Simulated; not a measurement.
## InP: moving In off its site

InP, F-43m, a = 5.861 Å (as given, not relaxed at this level: 1.7 GPa). The program: r2SCAN, PAW, 500 eV, Γ-centred 6×6×6 mesh on 8 atoms, Gaussian smearing 0.05 eV; no spin polarisation.

```
CELL_PARAMETERS angstrom
5.86100 0.00000 0.00000
0.00000 -5.86100 0.00000
0.00000 0.00000 -5.86100
ATOMIC_POSITIONS crystal
In 0.00000 0.50000 0.50000
In 0.50000 0.00000 0.50000
In 0.50000 0.50000 0.00000
In 0.00000 0.00000 0.00000
P 0.75000 0.75000 0.75000
P 0.25000 0.25000 0.75000
P 0.25000 0.75000 0.25000
P 0.75000 0.25000 0.25000
```

Atom 1 (In) moves by x along the unit vector (0.707, -0.707, 0.000), with its periodic images; all else is held. y is the free energy of the cell over the start, F the force along the path summed over the moved atoms. Symmetry makes y even in x.

```tsv
x (Å)	y (meV)	F (eV/Å)
-0.600	?	?
-0.300	439.4	3.04
0.000	0.0	0.00
0.075	26.5	-0.71
0.150	106.8	-1.44
0.225	243.2	-2.21
0.375	700.7	-3.94
0.450	1033.4	-4.95
0.525	1445.1	-6.05
```

Task: Fit y = c2 x² + c4 x⁴ to the energies of the other rows, give the force constant, and predict energy and force of the missing row.

Result: Least squares on the rows shown. y = 4709.7 x² + 1936.7 x⁴. The force constant is 2 c2 = 9.42 eV/Å² (for all images moving together, not for a lone atom). The force −dy/dx at the missing row is 7.32 eV/Å (computed 7.27). At x = -0.600 the fit asked for gives 1946.5 meV. The run gave 1944.2 meV, so the fit is 2.3 meV too high, a small miss on the scale of the series.

Cost: 9 runs of about 15 core-minutes in all, on Arm Neoverse V2 (shared hosts).